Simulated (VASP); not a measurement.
The system is SiF4.

```xyz
10
Lattice="-2.7050 2.7050 2.7050 2.7050 -2.7050 2.7050 5.4100 5.4100 0.0000" Properties=species:S:1:pos:R:3 pbc="T T T"
Si    2.7845    7.7799    2.5016
Si    2.7845    2.3699    2.5016
F     0.9106    1.0143    0.9814
F     3.6156    3.7193    3.6864
F     0.9106   -0.8467    4.5303
F     3.6156    1.8583    1.8253
F     1.7546    1.8583    3.6864
F     4.4596    4.5633    0.9814
F     1.7546   -1.6907    1.8253
F     1.7546    3.7193    1.8253
```

The cell isn't the ideal one: atoms moved 0.5 Å in one direction.

Base run:

```yaml
Program: VASP 6.6.1
Functional: PBEsol
Potentials_or_basis: VASP PAW PBE potentials, release 64 (Si, F)
Cutoff: 520 eV
k_mesh: 5 × 5 × 3
Occupations: fermi-dirac, width 0.05 eV
Spin: no spin polarisation
```

Its results: band gap on the k mesh 4.52 eV; pressure 18.9 GPa; largest force 47.772 eV/Å.

After a change of settings the same cell gave: band gap on the k mesh 4.36 eV; pressure 15.1 GPa; largest force 46.204 eV/Å. Which change was it?
A. functional from PBEsol to SCAN
B. functional from PBEsol to AM05
C. functional from PBEsol to RPBE
D. functional from PBEsol to LDA; potentials or basis from VASP PAW PBE potentials, release 64 (Si, F) to VASP PAW LDA potentials, release 64 (Si, F)

D.

Caveats: the PAW data sets were made with another functional, which shifts forces and pressure a little (some runs); forces of over 1 eV/Å show positions far from the minimum, so gaps and moduli don't describe the material at rest (some runs).

Runs at the PBE level aren't shown here.

Timing: 10 timed runs behind this (inputs of 10 atoms) took 5.6 to 20 min of wall time each (median 6.6 min), on one MPI rank of Intel Xeon Platinum 8488C (Sapphire Rapids). Of these: AM05 band structure, 6 min; LDA band structure, 6.4 min; PBEsol band structure, 6.7 min; RPBE band structure, 7.9 min; SCAN band structure, 20 min. Launch command: `mpirun -np 1 vasp_std > vasp.out`. Each time covers all that its run computed. The hosts were shared with other jobs, which can slow a run.
